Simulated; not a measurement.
# Sb: the effect of target pressure

Sb:

```
CELL_PARAMETERS angstrom
3.35453 0.00000 0.00000
-1.67727 2.90511 0.00000
0.00000 0.00000 5.47016
ATOMIC_POSITIONS crystal
Sb 0.66667 0.33333 0.75000
Sb 0.33333 0.66667 0.25000
```

This isn't the form of Sb at room conditions, which is rhombohedral.

Alike in all runs:

- Program: an electronic-structure code
- Task: relaxation of cell and atoms
- Functional: PBEsol
- Potentials or basis: all-electron LAPW, scalar-relativistic
- Basis error allowed: 0.001 eV/atom
- k mesh: 9 × 9 × 5
- Occupations: fermi-dirac, width 0.05 eV
- Spin: no spin polarisation

Each run relaxes the cell or the atoms first.

Problem. One run gave: relaxed volume 20.29 Å³/atom. Which target pressure did it use?
A. 30 GPa
B. 10 GPa
C. 0 GPa
D. 5 GPa
E. 20 GPa

Solution. A.

```csv
target pressure,relaxed volume (Å³/atom)
0 GPa,26.03
5 GPa,24.39
10 GPa,23.23
20 GPa,21.53
30 GPa,20.29
```

Caveats: the volume moved by over 15 % (some runs).

Timing: 5 timed runs behind this (PBEsol cell relaxation; inputs of 2 atoms) took 44 to 93 s of wall time each (median 56 s), on one thread of Intel Xeon at 2.5 GHz (Skylake/Cascade Lake). The hosts were shared with other jobs. The program was a development build.
